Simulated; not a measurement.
# A point defect in K2S: Mn on a K site, part 4 of 4

What does a Mn on a K site cost in K2S, and how do its neighbours move? It is set in a cell of 48 host atoms, in the charges +1, 0, -1.

DFT PBE, scalar-relativistic, plane waves, PAW. The steps go on from the part before.

## (15) Charge state -1


Contents of input.yaml:

```yaml
crystal:
  lattice:
    - [7.4620771295, 7.4620771295, 7.4620771295]
    - [-7.4620771295, 7.4620771295, -7.4620771295]
    - [-7.4620771295, -7.4620771295, 7.4620771295]
  atoms:
    - { symbol: Mn, position: [0.75, 0.0, 0.0], spin: 4.0 }
    - { symbol: K, position: [0.75, 0.7466603127, 0.24140576] }
    - { symbol: K, position: [-0.00859424, 0.7466603127, 0.0] }
    - { symbol: K, position: [0.75, 0.5, 0.5] }
    - { symbol: K, position: [0.0033396873, 0.4947454473, 0.2533396873] }
    - { symbol: K, position: [0.25, 0.5, 0.0] }
    - { symbol: K, position: [0.75, 0.24140576, 0.7466603127] }
    - { symbol: K, position: [0.0033396873, 0.2533396873, 0.4947454473] }
    - { symbol: K, position: [0.2447454473, 0.2533396873, 0.2533396873] }
    - { symbol: K, position: [0.4966603127, 0.24140576, 0.0] }
    - { symbol: K, position: [-0.00859424, 0.0, 0.7466603127] }
    - { symbol: K, position: [0.25, 0.0, 0.5] }
    - { symbol: K, position: [0.4966603127, 0.0, 0.24140576] }
    - { symbol: K, position: [0.2552545527, 0.75859424, 0.75859424] }
    - { symbol: K, position: [0.50859424, 0.75859424, 0.5052545527] }
    - { symbol: K, position: [0.50859424, 0.5052545527, 0.75859424] }
    - { symbol: K, position: [0.2414629468, 0.0, 0.0] }
    - { symbol: K, position: [0.25, 0.75, 0.25] }
    - { symbol: K, position: [0.4987446344, 0.7487446344, 0.0] }
    - { symbol: K, position: [0.2585370532, 0.5085370532, 0.5085370532] }
    - { symbol: K, position: [0.5, 0.5, 0.25] }
    - { symbol: K, position: [0.75, 0.4914629468, 0.0] }
    - { symbol: K, position: [0.25, 0.25, 0.75] }
    - { symbol: K, position: [0.5, 0.25, 0.5] }
    - { symbol: K, position: [0.75, 0.2512553656, 0.2512553656] }
    - { symbol: K, position: [0.0012553656, 0.2512553656, 0.0] }
    - { symbol: K, position: [0.4987446344, 0.0, 0.7487446344] }
    - { symbol: K, position: [0.75, 0.0, 0.4914629468] }
    - { symbol: K, position: [0.0012553656, 0.0, 0.2512553656] }
    - { symbol: K, position: [0.75, 0.7487446344, 0.7487446344] }
    - { symbol: K, position: [0.0, 0.75, 0.5] }
    - { symbol: K, position: [0.0, 0.5, 0.75] }
    - { symbol: S, position: [0.5479894488, 0.7979894488, 0.7979894488] }
    - { symbol: S, position: [0.5025740946, 0.4963867953, 0.0] }
    - { symbol: S, position: [0.75, 0.4963867953, 0.7525740946] }
    - { symbol: S, position: [0.4938127007, 0.2474259054, 0.2474259054] }
    - { symbol: S, position: [0.75, 0.2020105512, 0.0] }
    - { symbol: S, position: [-0.0025740946, 0.2474259054, 0.7438127007] }
    - { symbol: S, position: [0.5025740946, 0.0, 0.4963867953] }
    - { symbol: S, position: [0.75, 0.0, 0.2020105512] }
    - { symbol: S, position: [-0.0479894488, 0.0, 0.0] }
    - { symbol: S, position: [0.2463867953, 0.0, 0.7525740946] }
    - { symbol: S, position: [0.75, 0.7525740946, 0.4963867953] }
    - { symbol: S, position: [-0.0025740946, 0.7438127007, 0.2474259054] }
    - { symbol: S, position: [0.2463867953, 0.7525740946, 0.0] }
    - { symbol: S, position: [0.0061872993, 0.5036132047, 0.5036132047] }
    - { symbol: S, position: [0.2536132047, 0.5036132047, 0.2561872993] }
    - { symbol: S, position: [0.2536132047, 0.2561872993, 0.5036132047] }
  host:
    lattice:
      - [0.0, 3.7310385647, 3.7310385647]
      - [3.7310385647, 0.0, 3.7310385647]
      - [3.7310385647, 3.7310385647, 0.0]
    atoms:
      - { symbol: K, position: [0.75, 0.75, 0.75] }
      - { symbol: K, position: [0.25, 0.25, 0.25] }
      - { symbol: S, position: [0.0, 0.0, 0.0] }
total_charge: -1
basis:
  ecutwfc: 420
  xc_grid: 2
kpoints:
  mp_grid: { grid: [2, 2, 2], shift: [0.5, 0.5, 0.5] }
hamiltonian:
  xc: pbe
scf:
  occupations: { method: gaussian, width: 0.01 }
output:
  forces: true
  stress: false
  eigenvalues: true
  populations: true
  charged_corrections:
    defect_position: [0.75, 0.0, 0.0]
    epsilon: [[6.3831, 0.0, 0.0], [0.0, 6.3831, 0.0], [0.0, 0.0, 6.3831]]
  write_density: true
  write_potential: true
  elf: true
  volumetric_format: npy
magnetization:
  spin_polarized: true
relax:
  adjacent_minimum: "off"
  f_tol: 0.025
  max_steps: 45
```

On the command line:

```sh
$ dft run input.yaml --threads 4 --pin off --max-ram 6144MiB --backend cpu --events-out ev --progress --plain --runs-dir out
```

The log of the run:

```text
Warning: RAYON_NUM_THREADS=4 ignored (pool sized by the plan → 4); use --threads N
Engine: dft, aarch64-unknown-linux-gnu
Pseudopotentials: kind: paw
Pseudopotential: Mn, paw, valence charge 15, recommended cutoff 420 eV (normal), Mn.paw
Pseudopotential: K, paw, valence charge 9, recommended cutoff 420 eV (normal), K.paw
Pseudopotential: S, paw, valence charge 6, recommended cutoff 420 eV (normal), S.paw
Functional definition: PBE
  parameter kappa = 0.804
  parameter beta = 0.06672455060314922
  exchange = pbe_x(kappa = kappa, mu = beta*pi^2/3)
  correlation = pbe_c(beta = beta)
Crystal: 48 atoms, lattice volume = 1662.031 Å³
Basis set: ecut = 420 eV, 32421 PW (Γ), exchange–correlation on 180×180×180 points (8 copies of the dense FFT grid, shifted against one another)
Bands: 246, of which v1, the nominal top of the filled ones, is band 196 counted from 1 (195 counted from 0)
Symmetry: 24 space group operations
Space group: I-43m (ITA 217), of the structure as read, at distance tolerance 1.2e-4 Å
Magnetic group: BNS 217.78 (UNI 1580), of the structure as read, at distance tolerance 1.2e-4 Å
k-points: 2 of 8 (time reversal used)
Non-local potential: Mn, projectors of the file, l = 0: 3, l = 1: 2, l = 2: 3, l = 3: 1
Non-local potential: K, projectors of the file, l = 0: 3, l = 1: 2, l = 2: 2
Non-local potential: S, projectors of the file, l = 0: 2, l = 1: 2, l = 2: 2
PAW form: soft (Blöchl's): semilocal exchange-correlation on the pseudo side does not see the compensation charge
PAW one-centre angular grid: Mn, 590 points (default); XC on 64 Gauss nodes
PAW one-centre angular grid: K, 110 points (default); XC on 64 Gauss nodes
PAW one-centre angular grid: S, 110 points (default); XC on 64 Gauss nodes
Initial density: superposition of atomic densities (chi_scale 0.1, normalization cell, long waves kept (reshape's long-wave potential 0.23 eV rms))
Starting moments: Σ|m| = 4 μB on 1 of 48 sites
Initial wavefunctions: pseudopotential atomic-orbital guess
Functional: x = pbe(κ = 0.804, μ = 0.2195149727645171), c = pbe(β = 0.06672455060314922)
SCF iter   1: F=—  HF=-66049.122639 eV  |F-HF|=—  |Δ(HF+E_count)|=         —  Δρ=1.20e-2 (↑1.07e-2 ↓1.20e-2)  dr2=1.52e1  dr2_m=3.99e-1  M=4.500 μB ∫|m|=5.080 μB  β_m=0.30  ethr=3.10e-3  ⟨swp⟩=6.8  Hψ=3870  notcnv=0  defer=110
Mixer restart at iter 1: flushing history
preconditioner: auto → Resta (q_TF=auto, 2.144 Å⁻¹)  ε∞=4.5  [insulator: Δε(μ)=0.086 eV  Ē_g=4.909 eV  σ=0.010 eV  W_gap=0.67  n_scr=248 (ndim 8)  ℏωp=9.2 eV  f_vac=0.000  D(μ)=38.57/eV (n_scr^D=224)  ε∞_Penn≈4.5]
spin=Collinear: Resta preconditioning applied to the charge; magnetization (m = ρ↑ − ρ↓) channel mixes plain (no charge-response kernel on spin).
SCF iter   2: F=—  HF=-66046.965167 eV  |F-HF|=—  |Δ(HF+E_count)|=    2.16e0  Δρ=8.95e-3 (↑8.95e-3 ↓8.42e-3)  dr2=6.80e0  dr2_m=4.29e-1  M=4.500 μB ∫|m|=5.230 μB  β_m=0.62  ethr=3.10e-3  ⟨swp⟩=2.5  Hψ=1191  notcnv=0  defer=156
[... 6 lines left out ...]
SCF iter   9: F=—  HF=-66046.483735 eV  |F-HF|=—  |Δ(HF+E_count)|=   1.78e-4  Δρ=1.96e-5 (↑1.73e-5 ↓1.96e-5)  dr2=2.27e-5  dr2_m=2.90e-6  M=4.500 μB ∫|m|=5.289 μB  β_m=0.91  ethr=3.34e-8  ⟨swp⟩=2.5  Hψ=1791  notcnv=0  defer=170
SCF iter  10: F=—  HF=-66046.483748 eV  |F-HF|=—  |Δ(HF+E_count)|=   1.33e-5  Δρ=4.34e-6 (↑4.34e-6 ↓3.05e-6)  dr2=1.69e-6  dr2_m=2.37e-8  M=4.500 μB ∫|m|=5.289 μB  β_m=0.96  ethr=5.80e-9  ⟨swp⟩=2.5  Hψ=1259  notcnv=0  defer=170
SCF iter  11: F=-66046.483750 eV  HF=-66046.483750 eV  |F-HF|=8.21e-8  |Δ(HF+E_count)|=   2.09e-6  Δρ=1.47e-6 (↑1.42e-6 ↓1.47e-6)  dr2=2.28e-7  dr2_m=4.30e-10  M=4.500 μB ∫|m|=5.289 μB  ethr=4.32e-10  ⟨swp⟩=20.0  Hψ=9235  notcnv=0
SCF 1 converged in 11 iterations: F = -66046.483750 eV  dr2 = 2.28e-7
relax step   1: F+E_penalty+E_count = -66046.48375027 eV  Δ(F+E_penalty+E_count) = +0.000e0 eV  max|allowed force component| = 2.300e-2 eV/Å  Δτ_max = 0.0000 Å  (11 SCF iters, dr2 threshold 1.56e-5 eV, accepted)
[... 1 line left out ...]
Starting moments: Σ|m| = 4 μB on 1 of 48 sites; this step starts from the density that it was given
[... 4 lines left out ...]
spin=Collinear: Resta preconditioning applied to the charge; magnetization (m = ρ↑ − ρ↓) channel mixes plain (no charge-response kernel on spin).
[... 1 line left out ...]
Step cancelled. What follows is not a result of the run: it is the report of the last solve that finished, which converged after 11 SCF iterations.
Magnetization: 4.5000 μB (197.7500 up, 193.2500 down)
Absolute magnetization: 5.2910 μB (∫|ρ↑−ρ↓|, with the PAW one-centre terms)
Spin contamination: 0.4159 ħ² per cell (⟨S²⟩ above its minimum at these occupations)
Per-site moments (μB) at R_I (Å): [(4.217244580201707, 1.0770066071139135), (-0.0007374740491692261, 1.3140889765991126), (-0.0007374740491693209, 1.3140889765991124), (-0.0023610459941416358, 1.353126056093125), (-0.0007374740491692569, 1.3140889765991128), (-0.002361045994141441, 1.353126056093126), (-0.0007374740491691047, 1.3140889765991126), (-0.000737474049169332, 1.3140889765991128), (-0.00073747404916932, 1.3140889765991133), (-0.0007374740491694886, 1.314088976599113), (-0.0007374740491691054, 1.3140889765991128), (-0.0023610459941417554, 1.3531260560931258), (-0.0007374740491692908, 1.3140889765991133), (-0.000737474049169236, 1.3140889765991133), (-0.000737474049169277, 1.3140889765991124), (-0.0007374740491691698, 1.3140889765991124), (-0.001572125490833043, 1.3281167521371258), (-0.0017252704614806808, 1.3312877456782677), (0.0005067623918319093, 1.2762711488149678), (-0.0015721254908345908, 1.3281167521371255), (-0.0017252704614807897, 1.3312877456782677), (-0.0015721254908349124, 1.3281167521371249), (-0.001725270461480591, 1.3312877456782672), (-0.001725270461480618, 1.3312877456782677), (0.0005067623918321675, 1.2762711488149685), (0.0005067623918323139, 1.276271148814968), (0.0005067623918321107, 1.2762711488149676), (-0.0015721254908349458, 1.3281167521371249), (0.0005067623918321534, 1.276271148814968), (0.0005067623918320866, 1.2762711488149667), (-0.00172527046148066, 1.3312877456782672), (-0.0017252704614804685, 1.3312877456782668), (0.02440579003266186, 1.077006607113914), (-0.0022151986492980166, 1.3140889765991124), (-0.0022151986492979473, 1.3140889765991124), (-0.0022151986492980917, 1.314088976599113), (0.024405790032661388, 1.077006607113914), (-0.0022151986492980062, 1.3140889765991126), (-0.002215198649297988, 1.3140889765991124), (0.024405790032662366, 1.077006607113914), (0.02440579003266081, 1.0770066071139135), (-0.002215198649298042, 1.3140889765991135), (-0.002215198649297836, 1.3140889765991128), (-0.0022151986492980587, 1.3140889765991126), (-0.0022151986492981108, 1.3140889765991133), (-0.002215198649297838, 1.3140889765991135), (-0.0022151986492980977, 1.3140889765991128), (-0.0022151986492980453, 1.3140889765991128)]
Free energy (F): -66046.483750 eV
Harris-Foulkes:  -66046.483750 eV  (|F-HF|=8.21e-8)
Internal energy: -66046.481822 eV  (E = F + TS)
E sigma→0 (E₀):  -66046.482786 eV
Entropy (-TS):   -0.001928 eV (-0.040 meV/atom)
Fermi energy:    5.425045 eV
--- Per-component energies (eV) ---
  E_band       = -4002.951112
  E_kinetic    = 9891.159382
  E_local      = -25218.470512  (includes V_loc(G=0)·N_el)
  E_nonlocal   = 1102.970817
  E_hartree    = 9090.129618
  E_xc         = -5871.380019
  E_vxc        = -6673.444878  (∫ρ·V_xc dr)
  E_paw        = -35149.906020  (= ΣΔE_a)
  E_vpaw       = -1285.403877  (= ΣTr[D̂ρ^β])
  E_aug_tail   = -0.000082  (compensation charges beyond the density's cutoff)
  E_ewald      = -19890.985009
  E_smearing   = -0.001928  (= −TS)
  E_closure    = -0.000000  (closes the sum)
  E_deformation_potential = -9.861489  (in the stress; not in F)
  Σ components = -66046.483750   (vs F -66046.483750, Δ=0.00e0)
--- Forces (eV/Å), atoms counted from 1 ---
  atom   1  Mn    -0.00000000     0.00000000    -0.00000000
  atom   2  K     -0.01829962    -0.00305252     0.00305252
  atom   3  K      0.00305252     0.01829962     0.00305252
  atom   4  K      0.00000000     0.00000000     0.00000000
  atom   5  K     -0.00305252     0.00305252    -0.01829962
  atom   6  K      0.00000000     0.00000000    -0.00000000
  atom   7  K     -0.01829962     0.00305252    -0.00305252
  atom   8  K     -0.00305252    -0.01829962     0.00305252
  atom   9  K      0.01829962     0.00305252     0.00305252
  atom  10  K     -0.00305252     0.01829962    -0.00305252
  atom  11  K      0.00305252     0.00305252     0.01829962
  atom  12  K      0.00000000    -0.00000000     0.00000000
  atom  13  K     -0.00305252    -0.00305252     0.01829962
  atom  14  K      0.01829962    -0.00305252    -0.00305252
  atom  15  K      0.00305252    -0.01829962    -0.00305252
  atom  16  K      0.00305252    -0.00305252    -0.01829962
  atom  17  K     -0.00851681    -0.00851681    -0.00851681
  atom  18  K      0.00000000    -0.00000000    -0.00000000
  atom  19  K      0.00000000     0.01286768    -0.00000000
  atom  20  K     -0.00851681     0.00851681     0.00851681
  atom  21  K     -0.00000000     0.00000000     0.00000000
  atom  22  K      0.00851681    -0.00851681     0.00851681
  atom  23  K      0.00000000     0.00000000    -0.00000000
  atom  24  K     -0.00000000    -0.00000000    -0.00000000
  atom  25  K      0.01286768    -0.00000000    -0.00000000
  atom  26  K      0.00000000    -0.01286768     0.00000000
  atom  27  K      0.00000000    -0.00000000     0.01286768
  atom  28  K      0.00851681     0.00851681    -0.00851681
  atom  29  K      0.00000000     0.00000000    -0.01286768
  atom  30  K     -0.01286768    -0.00000000    -0.00000000
  atom  31  K     -0.00000000    -0.00000000     0.00000000
  atom  32  K     -0.00000000    -0.00000000    -0.00000000
  atom  33  S     -0.02300358     0.02300358     0.02300358
  atom  34  S     -0.00300512    -0.01203280    -0.00300512
  atom  35  S      0.01203280     0.00300512    -0.00300512
  atom  36  S     -0.01203280     0.00300512     0.00300512
  atom  37  S      0.02300358    -0.02300358     0.02300358
  atom  38  S     -0.00300512     0.01203280     0.00300512
  atom  39  S     -0.00300512    -0.00300512    -0.01203280
  atom  40  S      0.02300358     0.02300358    -0.02300358
  atom  41  S     -0.02300358    -0.02300358    -0.02300358
  atom  42  S      0.00300512     0.00300512    -0.01203280
  atom  43  S      0.01203280    -0.00300512     0.00300512
  atom  44  S     -0.00300512     0.00300512     0.01203280
  atom  45  S      0.00300512    -0.01203280     0.00300512
  atom  46  S     -0.01203280    -0.00300512    -0.00300512
  atom  47  S      0.00300512     0.01203280    -0.00300512
  atom  48  S      0.00300512    -0.00300512     0.01203280
  max |Σ_I F_I| component: 1.21e-17 eV/Å
--- Charged-cell corrections in eV (Makov–Payne, q = -1.000 e, ε = 6.383) ---
  F (periodic)     = -66046.483750  (uncorrected; the corrections below are reported, never added to it)
  E_corr1          = +0.275049  (monopole, q²α_M/2εL)
  F Makov-Payne    = -66046.208701  (F + E_corr1; no measured alignment; for a localised charge, not one spread in a band: unchecked)
  no potential alignment in this run, which stands beside a crystal: run the host's input off dft write-host-input, and read the two finished runs by dft place-levels (neither reads a slab, a wire or a sheet, whose cell leaves a vacuum)
--- Band table (eV) ---
[... 4 lines left out ...]
End of that report.
Error: SIGTERM received: cancelled by the caller after 2 completed SCF iterations
```

It took 3 min on 4 threads of Arm Neoverse V1, shared host.

The start already meets the force threshold, so nothing moves. The job hit its time limit at 1 steps, unconverged.

## (16) Putting the energies together

| charge | E(defect cell) - E(host) (eV) | image and alignment correction (eV) | over the neutral state, Fermi level at the valence top (eV) | formation energy (eV) | moment over the host's (μB) | largest move (Å) | neighbours |
| --- | --- | --- | --- | --- | --- | --- | --- |
| +1 | -2363.013 | 0.126 | -2.458 | 0.66 | 5.00 | 0.62 | 4 S at 2.61 Å |
| 0 | -2357.956 | 0.000 | 0.000 | 3.12 | 5.50 | 0.62 | 4 S at 2.61 Å |

Atoms are taken from and returned to the elements' standard states: K -1537.784 eV, Mn -3898.860 eV an atom at this level. Charged cells are corrected for image charges with the static dielectric tensor and aligned with the host's potential at far atoms (dft place-levels); the valence top of the host lies at 2.471 eV on the runs' scale, and no band-filling term is added.

| Fermi level (eV) | charge +1 | charge 0 |
| --- | --- | --- |
| 0.00 | 0.66 | 3.12 |
| 0.58 | 1.24 | 3.12 |
| 1.16 | 1.82 | 3.12 |
| 1.74 | 2.40 | 3.12 |
| 2.32 | 2.98 | 3.12 |

## (17) What came out

What follows sums up all 4 parts.

```
                                                  quantity                      value
                                 formation energy, neutral                    3.12 eV
                                           moment, neutral                    5.50 μB
nearest atoms after relaxation, one image of each, neutral              4 S at 2.61 Å
                        level (+1/0) above the valence top  2.46 eV (outside the gap)
```

In words: Forming the neutral defect takes 3.12 eV with the elements as reservoirs. The neutral defect changes the cell's moment by 5.50 μB (a fraction, from partly filled bands of the small cell). Among the charges computed the stable one is +1 at the valence top and stays so across the gap of 2.32 eV. In charge 0 the extra carrier would gain by moving to a band edge of the host at this level and cell size; a small cell and a semilocal functional both favour that, so a real bound level isn't ruled out. The alignment term, up to 0.15 eV here, is marked as doubtful by the program in a cell of this size. Levels are placed in the host's Kohn-Sham gap, which is usually too small at this level and squeezes them. With 48 host sites the defect feels its images, so energies are good to tenths of an eV at best. A distortion of lower symmetry was not tried. Where the defect's electrons or holes spill into a band, band filling in so small a cell adds more.
